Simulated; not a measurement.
# KTiPSe₅: ⁴⁹Ti nuclear quadrupole resonance

Cell: a computed structure from the Materials Project (it need not be an observed phase).

```cif
data_KTiPSe5
_symmetry_space_group_name_H-M 'C2/m'
_symmetry_Int_Tables_number 12
_cell_length_a 18.6047
_cell_length_b 7.4281
_cell_length_c 6.7511
_cell_angle_alpha 90.000
_cell_angle_beta 98.500
_cell_angle_gamma 90.000
loop_
_atom_site_label
_atom_site_type_symbol
_atom_site_symmetry_multiplicity
_atom_site_Wyckoff_symbol
_atom_site_fract_x
_atom_site_fract_y
_atom_site_fract_z
K K 4 i 0.2694 0.0000 0.7674
Ti Ti 4 g 0.5000 0.2233 0.0000
P P 4 i 0.1359 0.0000 0.2119
Se7 Se 4 i 0.9156 0.0000 0.1101
Se8 Se 4 i 0.4392 0.0000 0.1806
Se9 Se 8 j 0.4140 0.7396 0.6686
Se14 Se 4 i 0.2528 0.0000 0.2576
```

One atom of each set is listed; the run and its k-mesh use a cell of 16 atoms with edges of 10.02, 10.02, 6.75 Å.

Method: Kohn–Sham DFT, PBE, plane waves and PAW, scalar-relativistic, 420 eV cutoff, Γ-centred 4×4×4 k-points, Fermi–Dirac smearing 0.02 eV.

⁴⁹Ti: I = 7/2, Q = 247.0 mb (year-2017 value). Static lattice, zero field.

Q: Predict the zero-field ⁴⁹Ti lines of each site.

A: For I = 7/2 and η = 0 the lines are |C_Q|/14 times 1, 2 and 3; η shifts the lowest up most.

```csv
site,atoms,V_zz (10²¹ V/m²),C_Q (MHz),η,line frequencies (MHz)
Ti,2,-2.83,-16.9,0.32,"1.60, 2.31, 3.58"
```

Q: And for ⁴⁷Ti (I = 5/2, Q = 302.0 mb) on Ti?

A: C_Q scales with Q to -20.7 MHz, with lines at 3.44, 6.08 MHz.

The largest force is 0.4 eV/Å, so the atoms aren't at the calculated equilibrium and relaxing them would move these values.

The run took 2.2 min of wall time (2.2 min of CPU time) and 1.4 GiB at its peak, on 1 thread of Arm Neoverse V2 (aarch64; 8 cores open to the job, memory cap 2.5 GiB, no GPU), a shared host with a load of 0.4 a core.
